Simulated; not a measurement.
**CaF2: energy along a strain**

CaF2, P4/mmm, a = 3.750 Å, c = 3.023 Å (as given, not relaxed at this level: -3.3 GPa). This isn't the usual stable structure of the compound. The program: r2SCAN, PAW, 500 eV, Γ-centred 6×6×8 mesh on 3 atoms, Gaussian smearing 0.05 eV; no spin polarisation. Cell vectors (Å): 3.750 0.000 0.000; 0.000 3.750 0.000; 0.000 0.000 3.023. The cell is strained by x per cent times the pattern (0 0 0 0 0 1) in the order xx yy zz yz xz xy (engineering shears), with fractional coordinates held. y is the free energy over the start, V0 = 14.167 Å³/atom. Symmetry makes y even in x.

```tsv
x (%)	y (meV/atom)
-2.00	0.89
-1.00	0.22
0.00	0.00
0.25	?
0.50	0.05
0.75	0.13
1.25	0.35
1.50	0.50
1.75	0.68
```

**Question.** Fit y = c2 x² + c4 x⁴ to the other rows, get the stiffness along the pattern, and predict the missing energy.

**Answer.** Least squares on the rows shown. y = 0.2226 x² − 5.685×10⁻⁵ x⁴. The clamped-ion stiffness p·C·p = 2 × 2.226 eV × 160.2 / 14.167 Å³ = 50 GPa, which is C66 in these axes (second derivative at the start, which stands under stress). At x = 0.25 the fit asked for gives 0.01 meV/atom. The run gave 0.01 meV/atom, the same to the digits shown.

Run times: 9 of the runs behind this (r2SCAN single point; inputs of 3 atoms) needed 4.4 to 13 s of wall time each (median 11 s), on one thread of Arm Neoverse V2 or Intel Xeon at 2.5 GHz (Skylake/Cascade Lake). The hosts were shared, so the times are rough. The program was a development build.
